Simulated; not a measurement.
Ca3GeO: do energies and stresses tell the same story?

Level of theory: DFT PBE, scalar-relativistic, plane waves, PAW.

Cutoff 420 eV; k points 8×8×8 on the computed 5-atom cell (Γ-centred); Gaussian smearing, width 0.10 eV; no spin polarisation.

Relaxed cell: Pm-3m, a = 4.736 Å, b = 4.736 Å, c = 4.736 Å, α = 90.00°, β = 90.00°, γ = 90.00°, 5 atoms in the primitive cell. Whether it is the stable form of this composition wasn't checked.

Energies at zero smearing and pressures from the stress tensor, at volumes with shape and atoms relaxed:
```json
{"V (Å³/atom)": "18.693", "E − E(first) (meV/atom)": "0.00", "P (GPa)": "9.71"}
{"V (Å³/atom)": "19.331", "E − E(first) (meV/atom)": "-32.43", "P (GPa)": "6.67"}
{"V (Å³/atom)": "19.968", "E − E(first) (meV/atom)": "-53.70", "P (GPa)": "4.09"}
{"V (Å³/atom)": "20.605", "E − E(first) (meV/atom)": "-65.46", "P (GPa)": "1.89"}
{"V (Å³/atom)": "21.243", "E − E(first) (meV/atom)": "-69.12", "P (GPa)": "0.01"}
{"V (Å³/atom)": "21.880", "E − E(first) (meV/atom)": "-65.88", "P (GPa)": "-1.60"}
{"V (Å³/atom)": "22.517", "E − E(first) (meV/atom)": "-56.74", "P (GPa)": "-2.97"}
{"V (Å³/atom)": "23.367", "E − E(first) (meV/atom)": "-36.84", "P (GPa)": "-4.49"}
```

Question: Check P = −dE/dV between neighbouring volumes, and get the bulk modulus from the pressures alone.

Answer: With 1 eV/Å³ = 160.2 GPa:
```csv
middle V (Å³/atom),−ΔE/ΔV (GPa),mean P (GPa)
19.012,8.152,8.194
19.649,5.347,5.381
20.287,2.958,2.987
20.924,0.920,0.946
21.561,-0.815,-0.796
22.199,-2.297,-2.283
22.942,-3.753,-3.728
```

The two differ by 0.04 GPa at most. The mean of two end pressures misses the average over a step by about ΔV² P″/12, up to 0.04 GPa here; with that taken off 0.00 GPa remains. Around V = 21.243 Å³/atom, the two neighbours give B = −V ΔP/ΔV = 21.243 × 3.48 / 1.275 = 58.1 GPa, against B0 = 57.7 GPa from the Birch–Murnaghan fit of the energies.

Wall times with 5 atoms in the input, where recorded: PBE single point (8 runs), 5.2 s to 2.1 min each; PBE cell relaxation, 61 s. They ran on one thread of Intel Xeon at 2.5 GHz (Skylake/Cascade Lake), where recorded. Launch command: `dft run input.yaml --threads 1 --pin off --max-ram 2560MiB --backend cpu --events-out ev --progress --plain --runs-dir out`. Each time covers all that its run computed. Some hosts were shared, so the times are rough. The program was a development build.
